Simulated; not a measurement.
A 2-atom cell of RbH started from a crystallographic database with hydrogen sites as listed, relaxed with r2SCAN: it is cubic, Fm-3m (No. 225); a = 6.004 Å in the conventional setting, 27.06 Å³ an atom. Rb is surrounded by 6 H at 3.00 Å; H is surrounded by 6 Rb at 3.00 Å. One-shot G0W0@PBE in a PAW code on a 6×6×6 mesh (contour deformation, no spin-orbit coupling), from a PBE gap of 2.911 eV over the mesh points (the G0W0 gap is direct on the mesh); the number N of bands summed and the screening cutoff rise together. The values are computed, spin-unpolarised, and not measurements.

```tsv
N	cutoff (eV)	1000/N	G0W0 gap (eV)
127	100	7.874	4.986
301	180	3.322	5.066
```

**Question.** Lay a straight line in 1000/N through these rows.

**Answer.** The slope is -0.0176 eV per unit of 1000/N and the intercept 5.124 eV.

**Question.** Predict the gap at N = 580 (260 eV).

**Answer.** 5.124 + (-0.0176) × 1.724 = 5.094 eV; the run gives 5.093 eV, -0.001 eV from the line.

**Question.** With that run's result added, what limit do the last two rows suggest?

**Answer.** Their slope is (5.093 − 5.066)/(1.724 − 3.322) = -0.0169, which meets 1/N = 0 at 5.12 eV, against 5.124 eV from the first line. The two lines nearly agree; the k mesh isn't extrapolated.

Run times: 3 timed runs behind this (inputs of 2 atoms) took 13 to 28 s of wall time each, on one NVIDIA H100 GPU, with 2 threads of AMD EPYC 7R13 (Zen 3). The hosts were shared with other jobs. The program was a development build.
